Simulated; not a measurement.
**NbC: response to strain**

Aim: deform NbC (zz strain of +2 %) and compute stress, forces and field gradients with LAPW, PAW and all-electron datasets made for the crystal.

Program: an electronic-structure code. Level of theory: DFT PBEsol, scalar-relativistic. These are calculated values, not measurements.

### 1 The starting structure

It takes space group Fm-3m (No. 225, cubic). Conventional cell: a = 4.400 Å, b = 4.400 Å, c = 4.400 Å, α = 90.00°, β = 90.00°, γ = 90.00°. Around Nb (site symmetry m-3m) lie 6 C at 2.20 Å. C (site symmetry m-3m) has 6 Nb at 2.20 Å as nearest neighbours.

Structure file:

```cif
data_structure
_symmetry_space_group_name_H-M 'Fm-3m'
_symmetry_Int_Tables_number 225
_cell_length_a 4.4000
_cell_length_b 4.4000
_cell_length_c 4.4000
_cell_angle_alpha 90.000
_cell_angle_beta 90.000
_cell_angle_gamma 90.000
_cell_volume 85.18
loop_
_atom_site_label
_atom_site_type_symbol
_atom_site_symmetry_multiplicity
_atom_site_Wyckoff_symbol
_atom_site_fract_x
_atom_site_fract_y
_atom_site_fract_z
_atom_site_occupancy
Nb1 Nb 4 a 0.00000 0.00000 0.00000 1
C1 C 4 b 0.50000 0.00000 0.00000 1
```

The file gives the conventional cell by its symmetry; the runs use the cell typed in the input.

Atoms are numbered in the order of the input: Nb1, C2.

### 2 The deformed structure

Space group Fm-3m before, I4/mmm after.

### 3 LAPW, all electrons

input.yaml reads:

```yaml
crystal:
  lattice:
    - [0.0, 2.2, 2.244]
    - [2.2, 0.0, 2.244]
    - [2.2, 2.2, 0.0]
  atoms:
    - { symbol: Nb, position: [0.0, 0.0, 0.0] }
    - { symbol: C, position: [0.5, 0.5, 0.5] }
kpoints:
  mp_grid: { grid: [14, 14, 14] }
  band_path:
    path:
      - [0.0, 0.0, 0.0]
      - [0.0, 0.5, 0.5]
      - [0.25, 0.75, 0.5]
      - [0.0, 0.5, 0.0]
      - [0.0, 0.0, 0.0]
      - [0.5, 0.5, 0.0]
      - [0.3701460977, 0.6298539023, 0.0]
      - [-0.3701460977, 0.3701460977, 0.0]
      - [0.0, 0.0, 0.0]
    npoints: 5
scf:
  occupations: { method: fermi_dirac, width: 0.08 }
hamiltonian:
  xc: pbesol
  pseudopotentials: { kind: all_electron, lapw: { basis_error: 0.00025 } }
output:
  forces: true
  stress: true
  eigenvalues: true
```

Command:

```bash
> dft run input.yaml --threads 1 --pin off --max-ram 3072MiB --backend cpu --events-out ev --progress --plain --runs-dir out
```

### 4 PAW on the default files

input.yaml reads:

```yaml
crystal:
  lattice:
    - [0.0, 2.2, 2.244]
    - [2.2, 0.0, 2.244]
    - [2.2, 2.2, 0.0]
  atoms:
    - { symbol: Nb, position: [0.0, 0.0, 0.0] }
    - { symbol: C, position: [0.5, 0.5, 0.5] }
kpoints:
  mp_grid: { grid: [14, 14, 14] }
scf:
  occupations: { method: fermi_dirac, width: 0.08 }
hamiltonian:
  xc: pbesol
  pseudopotentials: { kind: paw }
output:
  forces: true
  stress: true
  eigenvalues: true
  efg: { contact_densities: true }
```

### 5 Datasets made for this crystal

Edit input.yaml of step 4 so:

```diff
@@ -14,3 +14,3 @@
   xc: pbesol
-  pseudopotentials: { kind: paw }
+  pseudopotentials: { kind: all_electron, datasets: crystal }
 output:
```

(Steps that only read results are left out.)

What does the calculation give? Wanted: pressure; largest shear or deviatoric stress.

As calculated:

| quantity | value |
| --- | --- |
| pressure | LAPW 4.88, PAW 4.93, crystal datasets 4.88 GPa |
| largest shear or deviatoric stress (LAPW) | 8.12 GPa |

In words: The largest part of the stress beyond the pressure is 8.12 GPa in size, in the zz component; the atoms are carried along and not relaxed. No run of the undeformed cell stands beside it, so the pressure holds what the given cell had before the change. PAW: stress within 0.05 GPa of LAPW. Crystal datasets: stress within 0.01 GPa of LAPW.

Run times: 3 timed runs behind this (inputs of 2 atoms) took 6.6 to 54 s of wall time each, on one thread of Intel Xeon Platinum 8488C (Sapphire Rapids). The hosts were shared, so the times are rough. The program was a development build.
